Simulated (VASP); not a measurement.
## NbW: single point with PBE

Crystal: NbW.

```
Nb W
1.0
     1.59244   -2.25169    0.00000
     1.59244    2.25169    0.00000
     0.00000    0.00000    4.54018
Nb W
1 1
Direct
  0.00000 0.00000 0.00000
  0.50000 0.50000 0.50000
```

The cell comes from a database or a generator and needn't be the stable form of this composition.

- Program: VASP 6.6.1
- Task: single point
- Functional: PBE
- Potentials or basis: VASP PAW PBE potentials, release 64 (Nb_sv, W_sv)
- Cutoff: 520 eV
- k mesh: 16 × 16 × 10
- Occupations: gaussian, width 0.1 eV
- Spin: no spin polarisation
- Dipole correction: no
- Further INCAR settings: ALGO = Fast; EDIFF = 1e-06; NBANDS = 20

```
Pressure               : 10.0 GPa
Band gap on the k mesh : none (metal or under the smearing width)
```

Levels at points of the mesh, in eV from the Fermi level:
```tsv
k point	band 12	band 13	band 14	band 15	band 16	band 17
(0.00, 0.00, 0.00)	-0.16	-0.11	-0.06	1.93	2.89	3.10
(0.50, 0.00, 0.00)	-1.96	-1.00	-0.91	2.48	3.18	3.70
(0.50, 0.50, 0.00)	-2.37	1.98	3.09	3.98	5.89	5.95
(0.00, 0.00, 0.50)	-1.03	-0.96	-0.50	2.23	2.28	2.91
(0.50, 0.00, 0.50)	-2.22	1.59	2.43	3.11	3.16	3.96
(0.50, 0.50, 0.50)	-2.41	0.13	0.69	0.80	1.81	6.17
```

Wall time 5.8 min on 1 thread of Intel(R) Xeon(R) Platinum 8259CL CPU @ 2.50GHz (Skylake/Cascade Lake), on a shared host, peak memory 0.39 GiB.

The run has no spin-orbit coupling, so splittings on W are missing.
